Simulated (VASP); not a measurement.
## ScS: single point with PBE

ScS:

```
CELL_PARAMETERS angstrom
0.00000 2.58300 2.58300
2.58300 0.00000 2.58300
2.58300 2.58300 0.00000
ATOMIC_POSITIONS crystal
Sc 0.50000 0.50000 0.50000
S 0.00000 0.00000 0.00000
```

```
Program             : VASP 6.6.1
Task                : single point
Functional          : PBE
Potentials or basis : VASP PAW PBE potentials, release 64 (Sc_sv, S)
Cutoff              : 520 eV
k mesh              : 9 × 9 × 9
Occupations         : gaussian, width 0.011 eV
Spin                : no spin polarisation
```

```json
{
 "Pressure": "3.3 GPa",
 "Band gap on the k mesh": "none (metal or under the smearing width)"
}
```

Levels at points of the mesh, in eV from the Fermi level:
| k point | band 6 | band 7 | band 8 | band 9 | band 10 | band 11 | band 12 |
| --- | --- | --- | --- | --- | --- | --- | --- |
| (0.00, 0.00, 0.00) | -3.03 | -3.03 | -3.03 | -0.35 | -0.35 | -0.35 | 0.16 |

Run time: 22 s on 1 thread of Intel(R) Xeon(R) 6975P-C (Granite Rapids), with other jobs on the host, peak memory 0.16 GiB.
